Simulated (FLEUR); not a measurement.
# SnS under changes of volume

One of the cells (24.389 Å³/atom); the others are scaled copies at fixed shape and fractional positions:

```
CELL_PARAMETERS angstrom
0.00000 2.90000 2.90000
2.90000 0.00000 2.90000
2.90000 2.90000 0.00000
ATOMIC_POSITIONS crystal
Sn 0.50000 0.50000 0.50000
S 0.00000 0.00000 0.00000
```

Measurements of this composition are mostly on another form, of space group No. 62.

* Program: FLEUR MaX-R8.1 (later development tree)
* Functional: PBE
* Potentials or basis: all-electron
* Basis: FLAPW
* Kmax: 4.38 1/bohr
* k mesh: 8 × 8 × 8
* Occupations: fermi-dirac, width 0.05 eV
* Spin: no spin polarisation

```tsv
volume (Å³/atom)	energy over the lowest point (meV/atom)	gap on the mesh (eV)
22.926	32.51	0.71
23.413	18.17	0.68
23.901	?	?
24.389	2.31	0.64
24.877	0.00	0.54
25.365	0.98	0.45
25.852	4.93	0.36
```

Q: What does the run at 23.901 Å³/atom give?

A: Energy over the lowest point 8.24 meV/atom; gap on the mesh 0.66 eV.

Worked out: A Birch-Murnaghan fit of order 3 (a polynomial in V^(-2/3)) to the other rows has its minimum at 24.97 Å³/atom with B0 = V·E''(V) = 54 GPa and B' = 4.1. It gives 8.24 meV/atom at 23.901 Å³/atom, against the run's 8.24. A parabola through the other rows of the gap, of slope -1.94 eV per unit of ln V there, gives 0.67 eV, against the run's 0.66.

Energies are extrapolated to zero smearing.

Caveats: spin-orbit coupling is left out, which moves the levels of the heavy elements.

A mesh can miss the band edges.

Run times: 7 timed runs behind this (PBE equation of state; inputs of 2 atoms) took 41 to 50 s of wall time each (median 46 s), on one thread of Arm Neoverse V1. Launch command: `inpgen -f crystal.txt -profile fastHighL; fleur_MPI`. The hosts were shared, so the times are rough.
